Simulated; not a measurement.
**How settings move the results for TlI**

```
Tl I
1.0
     4.19800    0.00000    0.00000
     0.00000    4.19800    0.00000
     0.00000    0.00000    4.19800
Tl I
1 1
Cartesian
  0.0000 0.0000 0.0000
  2.0990 2.0990 2.0990
```

Atom numbers follow the list: Tl1, I2.

The cell is COD entry 9008795, as deposited and not checked against the literature; nothing was relaxed.

No spin–orbit coupling, which matters for the heavy atoms here.

Method: DFT, PBE, all-electron LAPW, scalar-relativistic.

Numerical set-up: a Γ-centred 6×6×6 k mesh, Fermi–Dirac smearing of 0.01 eV, basis error target 1 meV/atom, no spin polarisation. One setting is then changed at a time.

```
      k mesh  free energy less the base's (meV/atom)  P (GPa)  gap on the mesh (eV)  cutoff chosen (eV)
6×6×6 (base)                                     0.0     1.22                 1.617                 128
       2×2×2                                     332        ?                 1.512                 128
       3×3×3                                    13.1     1.19                     ?                 128
       4×4×4                                     9.6     1.37                 1.683                 128
       8×8×8                                    -0.5     1.20                 1.663                 128
```

**Question.** Give the missing entry: row "3×3×3", column "gap on the mesh (eV)".

**Answer.** 3.129.

**Question.** Fill in "P (GPa)" for the row "2×2×2".

**Answer.** 4.95.

Cost: 5 timed runs behind this (inputs of 2 atoms) took 2.1 to 13 s of wall time each (median 3.5 s), on one thread (processor not recorded). The program was a development build.
